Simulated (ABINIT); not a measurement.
Input of an ABINIT 10.8.3 (patched build) run:

File run.abi:

```
# Pseudopotentials
pp_dirpath "./"
pseudos "Ta.GGA_PBE-JTH.xml"

# Structure
structure "poscar:POSCAR"
natom 2
chkprim 0
chksymtnons 0
tolsym 1.0e-6

# Plane-wave basis
ecut 517.016339 eV
pawecutdg 38.0
pawxcdev 0
pawovlp -1

# k points
kptopt 1
ngkpt 8 8 8
nshiftk 1
shiftk 0.0 0.0 0.0

# Exchange and correlation
ixc 11

# Bands and occupations
nband 17
occopt 3
tsmear 0.00183747

# SCF cycle
nstep 100
tolvrs 1.0e-9

# Output
iomode 3
prtwf 0
prtden 0
prteig 0
prtebands 0
enunit 2
```

POSCAR

```
Ta
1.0
    0.0000000000     -3.3025600000      0.0000000000
   -3.3025600000      0.0000000000      0.0000000000
    0.0000000000      0.0000000000     -3.3025600000
Ta
2
Direct
    0.5946212400      0.4298517200      0.3880863600  Ta
    0.9053787600      0.0701482800      0.1119136400  Ta
```

Potentials or basis: JTH PAW PBE v2.0.

The run is started by

```console
$ abinit run.abi > log 2>&1
```

Problem. Predict the band gap on the k mesh.

Solution. None (metal or under the smearing width).

Problem. What does it give for the largest force?

Solution. 30.089 eV/Å.

Problem. What does it give for the pressure?

Solution. 91.8 GPa.

Stress tensor (GPa, compression positive):
```
135.22 -65.76  62.56
-65.76  80.66 -54.26
 62.56 -54.26  59.67
```

Caveat: the atomic spheres overlap; the pressure on the cell as given is tens of GPa; forces of over 1 eV/Å show positions far from the minimum, so gaps and moduli don't describe the material at rest. Spin-orbit coupling is left out, which matters for the levels of Ta.

Timing: the PBE single point behind this (2 atoms in its input) needed 1.9 min (wall time) on one thread of Arm Neoverse V2. The host was shared, so the time is rough.
